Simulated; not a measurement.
## Density of states of GeAs

```yaml
crystal:
  lattice:
    - [-1.85750, 1.85750, 2.91600]
    - [1.85750, -1.85750, 2.91600]
    - [1.85750, 1.85750, -2.91600]
  atoms:
    - { symbol: Ge, position: [0.00000, 0.00000, 0.00000] }
    - { symbol: As, position: [0.41400, 0.41400, 0.00000] }
```

The geometry is COD entry 1528444, unchecked; take it as a test cell.

Method: DFT, PBE, all-electron LAPW, scalar-relativistic.

Numerical set-up: a Γ-centred 14×14×14 k mesh, Fermi–Dirac smearing of 0.05 eV, basis error target 0.5 meV/atom, no spin polarisation.

States per eV and cell, averaged over 0.4 eV, from -12.6 to 2.4 eV, with energies (bin centres) from the Fermi level; empty bins are left out. 

| E (eV) | total |
| --- | --- |
| -12.5 | 0.49 |
| -12.1 | 0.61 |
| -11.7 | 0.90 |
| -11.3 | 1.11 |
| -10.9 | 0.98 |
| -10.5 | 0.02 |
| -9.3 | 0.01 |
| -8.9 | 0.58 |
| -8.5 | 0.95 |
| -8.1 | 0.88 |
| -7.7 | 0.70 |
| -7.3 | 0.54 |
| -6.9 | 0.42 |
| -6.5 | 0.26 |
| -6.1 | 0.22 |
| -5.7 | 0.31 |
| -5.3 | 0.51 |
| -4.9 | 0.75 |
| -4.5 | 0.74 |
| -4.1 | 0.81 |
| -3.7 | 0.94 |
| -3.3 | 1.09 |
| -2.9 | 1.15 |
| -2.5 | 1.18 |
| -2.1 | 1.17 |
| -1.7 | 1.07 |
| -1.3 | 1.08 |
| -0.9 | 1.02 |
| -0.5 | 0.68 |
| -0.1 | 0.54 |
| 0.3 | 0.55 |
| 0.7 | 0.80 |
| 1.1 | 0.85 |
| 1.5 | 0.21 |
| 1.9 | 0.36 |
| 2.3 | 0.97 |

Run time: the run behind this (2 atoms in its input) took 2.6 min on one thread of Arm Neoverse V1. Launch command: `dft run input.yaml --threads 1 --pin off --max-ram 2048MiB --backend cpu --events-out ev --progress --plain --runs-dir out`. The host was shared, so the time is rough. The program was a development build.
